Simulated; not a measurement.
Runs of the program on LiPd. Symmetry: Pm-3m, No. 221, cubic system. The conventional cell has a = 2.977 Å, b = 2.977 Å, c = 2.977 Å, α = 90.00°, β = 90.00°, γ = 90.00°. Pd (site symmetry m-3m) has 8 Li at 2.58 Å as nearest neighbours. Li (site symmetry m-3m) is surrounded by 8 Pd at 2.58 Å.

```tsv
task	level	spin	U	cell	k mesh	hubbard projectors	double counting	points for each segment of the path	gap on the mesh (eV)	pressure (GPa)	relaxed volume (Å³/atom)
single point	PBEsol+U	off	Pd d U = 6 eV	as given	9 × 9 × 9	ortho-atomic (the default)	fll (the default)	-	none	-2.3	-
relaxation of cell and atoms	LDA	off	-	relaxed	7 × 7 × 7	-	-	-	none	0.0	12.17
single point	PBEsol	off	-	as given	9 × 9 × 9	-	-	-	none	-2.9	-
single point	PBEsol+U	off	Pd d U = 8 eV	as given	9 × 9 × 9	ortho-atomic (the default)	fll (the default)	-	none	-1.9	-
band structure	LDA	off	-	as given	7 × 7 × 7	-	-	14	none	-6.5	-
single point	PBEsol+U	off	Pd d U = 2 eV	as given	9 × 9 × 9	ortho-atomic (the default)	fll (the default)	-	none	-2.9	-
band structure	LDA	SOC, no magnetisation	-	as given	7 × 7 × 7	-	-	14	none	-6.5	-
single point	PBEsol+U	off	Pd d U = 3 eV	as given	9 × 9 × 9	ortho-atomic (the default)	fll (the default)	-	none	(b)	-
single point	PBEsol+U	off	Pd d U = 4 eV	as given	9 × 9 × 9	ortho-atomic (the default)	fll (the default)	-	none	-2.6	-
relaxation of cell and atoms	LDA	SOC, no magnetisation	-	relaxed	7 × 7 × 7	-	-	-	none	0.0	12.17
single point	PBEsol+U	off	Pd d U = 5 eV	as given	9 × 9 × 9	ortho-atomic (the default)	fll (the default)	-	none	(a)	-
```

Alike in all rows: potentials or basis built-in PAW; cutoff (eV) 420; smearing fermi-dirac 0.05 eV.

Problem. Fill in the values left out.

Solution. (a) -2.5; (b) -2.8.

Caveats: the PAW data sets come from PBE, with cores solved anew for the run's functional, which leaves a small shift of forces and pressure; U without spin polarisation on a metal has little footing (some runs); the U is typed as a test and isn't derived for this compound (some runs); the plane-wave basis is chosen anew once the cell has moved, so the energies of steps on either side of that aren't comparable (some runs).

A k mesh can miss the band edges, and rows without SOC leave out spin-orbit coupling on Pd.

A gap of «none» marks a metal or a gap under the smearing width.

Runs at the PBE level aren't shown here.

Wall-clock times with 2 atoms in the input: PBEsol single point, 0.5 s; LDA band structure, 0.88 s; PBEsol+U single point (6 runs), 0.85 to 1.4 s each; LDA cell relaxation, 2.1 s; LDA band structure with spin-orbit coupling, 4.2 s; LDA cell relaxation with spin-orbit coupling, 6.5 s. They ran on 2 threads of Arm Neoverse V2. Launch command: `dft run input.yaml --threads 2 --pin off --max-ram 5632MiB --backend cpu --events-out ev --progress --plain --runs-dir out`. This isn't a like-for-like benchmark. The hosts were shared, so the times are rough. The program was a development build.
